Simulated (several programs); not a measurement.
Many methods on one cell: CaZn2Sb2 (CaAl2Si2 type)

Measured values to be reproduced:
- volume: 25.37 Å³ an atom (from the lattice constants; a; 173 K; “Properties of single crystalline AZn2Sb2 (A=Ca,Eu,Yb)”; 2012; arxiv:1202.4004)

CaZn2Sb2 built on the CaAl2Si2 prototype, relaxed with r2SCAN in the unnamed code, was computed with several methods. It is trigonal, P-3m1 (No. 164); a = 4.441 Å, c = 7.460 Å in the conventional setting, 25.48 Å³ an atom. Ca is surrounded by 6 Sb at 3.21 Å; Zn is surrounded by 4 Sb at 2.69–2.79 Å; Sb is surrounded by 4 Zn at 2.69–2.79 Å and 3 Ca at 3.21 Å. No spin polarisation and no zero-point or thermal motion; the cell was built from a prototype and may be hypothetical.

```cif
data_structure
_symmetry_space_group_name_H-M 'P 1'
_symmetry_Int_Tables_number 1
_cell_length_a 4.4410
_cell_length_b 4.4410
_cell_length_c 7.4598
_cell_angle_alpha 90.000
_cell_angle_beta 90.000
_cell_angle_gamma 120.000
_cell_volume 127.41
loop_
_atom_site_label
_atom_site_type_symbol
_atom_site_fract_x
_atom_site_fract_y
_atom_site_fract_z
_atom_site_occupancy
Ca1 Ca 0.00000 0.00000 0.00000 1
Zn1 Zn 0.33333 0.66667 0.63207 1
Zn2 Zn 0.66667 0.33333 0.36793 1
Sb1 Sb 0.33333 0.66667 0.25856 1
Sb2 Sb 0.66667 0.33333 0.74144 1
```

Gaps and times are for a single point on this cell; volume and bulk modulus come from each method's own relaxation or energy curve at fixed shape, which is too stiff where a cell has free coordinates or axes. Times are rough, from shared hosts (Arm Neoverse V1; Intel Xeon 6975P-C). A double dagger marks a value from a curve with shape and coordinates held. A star marks a curve whose lowest point is an end point. PM7 (MOPAC), GFN1-xTB (tblite), GFN2-xTB (tblite) treat a cluster of cells at its zone centre, which samples few k points: where these miss a band edge, the gap comes out too large for that reason alone. Gaps from k meshes are read at a limited set of points (mesh, symmetry points, PBE's band edges), so each method's own least gap may be somewhat smaller. xTB and the PM methods were fitted mostly to molecules, and can miss a solid's gap by electronvolts. Minimal bases can be far off for gaps. Times of the plane-wave ladder aren't listed, since it ran on unlike processors and cards. d marks a direct gap, i an indirect one (no mark: not told apart), a dash a value that wasn't computed or didn't pass its checks.

```
                              method              kind      gap (eV)  own volume (Å³/atom)  bulk modulus (GPa)  atoms computed  processor time
                              PBEsol         semilocal             –                 24.77                   –               5               –
light PBE (260 eV and a coarse mesh)  light plane-wave  overlap 0.16                     –                   –               5           1.9 s
                                 PBE         semilocal  overlap 0.19                 26.12                 47‡               5               –
                   GFN1-xTB (tblite)     tight binding          0.45                26.72‡                 42‡         cluster               –
                              r2SCAN         semilocal        0.14 d                 25.48                 54‡               5               –
                                 LDA         semilocal  overlap 0.30                 23.80                   –               5               –
                      PBE/SZV (CP2K)       small basis        0.60 i               27.83*‡                47*‡               5               –
                   GFN2-xTB (tblite)     tight binding          4.73                     –                   –         cluster               –
                     PBE/DZVP (CP2K)       small basis  overlap 0.13                26.62‡                 46‡               5               –
                             PBE+SOC         semilocal  overlap 0.33                     –                   –               5               –
                         PM7 (MOPAC)    semi-empirical          2.39                     –                   –         cluster               –
                               HSE06            hybrid        0.48 d                     –                   –               5               –
                                PBE0            hybrid        1.05 d                     –                   –               5               –
```

Against HSE06 (0.48 eV) and with closed or daggered gaps left aside, the nearest gap at the points sampled is that of GFN1-xTB (tblite) (-0.03 eV) and the farthest that of GFN2-xTB (tblite) (+4.25 eV). HSE06 is only a yardstick of convenience, and nearness to it can be luck.

Volumes against r2SCAN's: PBEsol -2.8 %, PBE +2.5 %, LDA -6.6 %.

With PBE the bands overlap or touch, or nearly. Semilocal functionals can close a real gap, so this doesn't show a metal; small gaps of other methods may in turn close between the points read or with spin-orbit coupling, and the solid may be a semimetal.

Comparison with experiment:
- Volume, measured 25.37 Å³ an atom: PBEsol -2.4 %, PBE +2.9 %, r2SCAN +0.4 %, LDA -6.2 %.
The calculations are for a static lattice; samples hold vibrations, temperature and, in optical gaps, excitons. A measured value is shown where most reports agree with it, and only for the quantities listed.

Only the rows marked +SOC include spin-orbit coupling.
